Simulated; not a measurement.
Crystal: Bi2Pd (Urvantsevite).

```xyz
3
Lattice="-1.6810 1.6810 6.4915 1.6810 -1.6810 6.4915 1.6810 1.6810 -6.4915" Properties=species:S:1:pos:R:3 pbc="T T T"
Bi    0.0000    0.0000    8.2702
Bi    0.0000    0.0000    4.7128
Pd    0.0000    0.0000    0.0000
```

Base run:

```yaml
Program: an electronic-structure code
Functional: RPBE
Potentials_or_basis: built-in PAW
Cutoff: "420 eV (not typed: the program's choice for these potentials)"
k_mesh: 11 × 11 × 11
Occupations: fermi-dirac, width 0.05 eV
Spin: no spin polarisation
```

Its results: band gap on the k mesh none (metal or under the smearing width); pressure 5.2 GPa; largest force 0.213 eV/Å.

Question: The run is repeated on the same cell with these changes: functional from RPBE to SVWN5. What comes out?

Answer: Band gap on the k mesh none (metal or under the smearing width); pressure -3.6 GPa; largest force 0.287 eV/Å.

SVWN5 binds more tightly than RPBE, so the same cell stands under less pressure.

Caveats: spin-orbit coupling is left out, which moves the levels of the heavy elements; the PAW data sets come from PBE, with cores solved anew for the run's functional, which leaves a small shift of forces and pressure.

Wall time of the runs with 3 atoms in the input: RPBE band structure, 12 s; SVWN5 band structure, 14 s. They ran on 2 threads of Arm Neoverse V1. The times give a sense of scale, and aren't a controlled comparison. The hosts were shared with other jobs. The program was a development build.
